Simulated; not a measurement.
Wanted: the native input for a run.

```
Task                : relaxation of cell and atoms
Functional          : r2SCAN
Dispersion          : D3(BJ)
Potentials or basis : built-in PAW
Cutoff              : 500 eV (not typed: the program's choice for these potentials)
k mesh              : 7 × 7 × 7
Occupations         : fermi-dirac, width 0.05 eV
Spin                : no spin polarisation
```

CuO:

```
CELL_PARAMETERS angstrom
4.16094 0.00000 0.00000
0.00000 4.16094 0.00000
0.00000 0.00000 3.88764
ATOMIC_POSITIONS crystal
Cu 0.50000 0.00000 0.50000
Cu 0.00000 0.50000 0.50000
Cu 0.00000 0.00000 0.00000
O 0.00000 0.00000 0.50000
O 0.50000 0.00000 0.00000
O 0.00000 0.50000 0.00000
```

Measurements of this composition are mostly on another form, of space group No. 15.

One way to write it, as run:

input.yaml

```yaml
crystal:
  lattice:
    - [4.160937, 0.0, 0.0]
    - [0.0, 4.160937, 0.0]
    - [0.0, 0.0, 3.887643]
  atoms:
    - { symbol: Cu, position: [0.5, 0.0, 0.5] }
    - { symbol: Cu, position: [0.0, 0.5, 0.5] }
    - { symbol: Cu, position: [0.0, 0.0, 0.0] }
    - { symbol: O, position: [0.0, 0.0, 0.5] }
    - { symbol: O, position: [0.5, 0.0, 0.0] }
    - { symbol: O, position: [0.0, 0.5, 0.0] }
hamiltonian:
  xc: r2scan
  pseudopotentials: { kind: paw }
  dispersion: d3bj
kpoints:
  mp_grid: { grid: [7, 7, 7] }
scf:
  occupations: { method: fermi_dirac, width: 0.05 }
output:
  forces: true
  stress: true
  eigenvalues: true
relax:
  f_tol: 0.01
  max_steps: 40
  cell: { stress_tol: 0.05 }
```

Potentials or basis: built-in PAW.

The run is started by

```console
$ dft run input.yaml --threads 2 --pin off --max-ram 5632MiB --backend cpu --events-out ev --progress --plain --runs-dir out
```

It gave:

The relaxed volume is 10.72 Å³/atom and the relaxed cell is a = 4.087 Å, b = 4.087 Å, c = 3.850 Å, α = 90.00°, β = 90.00°, γ = 90.00°. The space group after relaxing (to 0.05 Å) is P4/mmm (No. 123) and the energy gained by relaxing is 10.1 meV/atom. The ionic steps are 6 and the pressure after relaxing is 0.0 GPa. The band gap on the k mesh is none (metal or under the smearing width).

Caveat: the plane-wave basis is chosen anew once the cell has moved, so the energies of steps on either side of that aren't comparable; an odd number of electrons without spin polarisation forces a metal; a magnetic or distorted state may lie lower; the run has no spin polarisation; semilocal functionals often make such compounds metallic where correlation or magnetic order opens a gap, which also shifts bond lengths; pairwise dispersion overbinds metals, which lowers pressure and volume; the PAW data sets come from PBE, with cores solved anew for the run's functional, which leaves a small shift of forces and pressure; the dispersion damping was fitted for another functional or another form of the correction.

It took 53 s on 2 threads of Arm Neoverse V1, on a shared host, peak memory 0.56 GiB.
